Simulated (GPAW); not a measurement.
Here is a GPAW 26.7.0 calculation.

The input run.py:

```python
from ase import Atoms
from ase.eos import EquationOfState
from ase.io import Trajectory
from ase.units import GPa
from gpaw import GPAW, PW

atoms = Atoms(['Pd'],
              cell=[[-1.572281, 1.572281, 1.572281],
                    [1.572281, -1.572281, 1.572281],
                    [1.572281, 1.572281, -1.572281]],
              scaled_positions=[[0.0, 0.0, 0.0]],
              pbc=True)

traj = Trajectory('eos.traj', 'w')
volumes, energies = [], []
for x in [0.94, 0.96, 0.98, 1.0, 1.02, 1.04, 1.06]:
    a = atoms.copy()
    a.set_cell(atoms.cell * x**(1 / 3), scale_atoms=True)
    calc = GPAW(mode=PW(600),
                xc='MGGA_X_R2SCAN+MGGA_C_R2SCAN',
                kpts={'size': (12, 12, 12), 'gamma': True},
                occupations={'name': 'fermi-dirac', 'width': 0.05},
                nbands=17,
                convergence={'density': 1e-05, 'energy': 1e-05},
                maxiter=150,
                txt=f'eos-{x:.2f}.txt')
    a.calc = calc
    energies.append(a.get_potential_energy(force_consistent=True))
    volumes.append(a.get_volume())
    p = -a.get_stress()[:3].mean() / GPa
    calc.write(f'eos-{x:.2f}.gpw')
    traj.write(a)
    print(f'{x:.2f} {volumes[-1]:10.4f} A^3 {energies[-1]:14.6f} eV {p:9.3f} GPa', flush=True)

v0, e0, B = EquationOfState(volumes, energies, eos='birchmurnaghan').fit()
print(f'V0 = {v0:.4f} A^3, E0 = {e0:.6f} eV, B0 = {B / GPa:.2f} GPa')
```

Potentials or basis: GPAW PAW data sets (gpaw-data 1.2.1), pw.

The run is started by

```console
$ OMP_NUM_THREADS=1 python run.py
```

(1) Predict the bulk modulus.

(2) Predict the equilibrium volume.

## Answers

(1) 180 GPa (rough).

(2) 15.17 Å³/atom (rough: see the caveat).

Caveat: the PAW data sets were made with another functional, which shifts forces and pressure a little.

The r2SCAN equation of state behind this took 3.3 min on one thread of Arm Neoverse V2. The host was shared, so the time is rough.
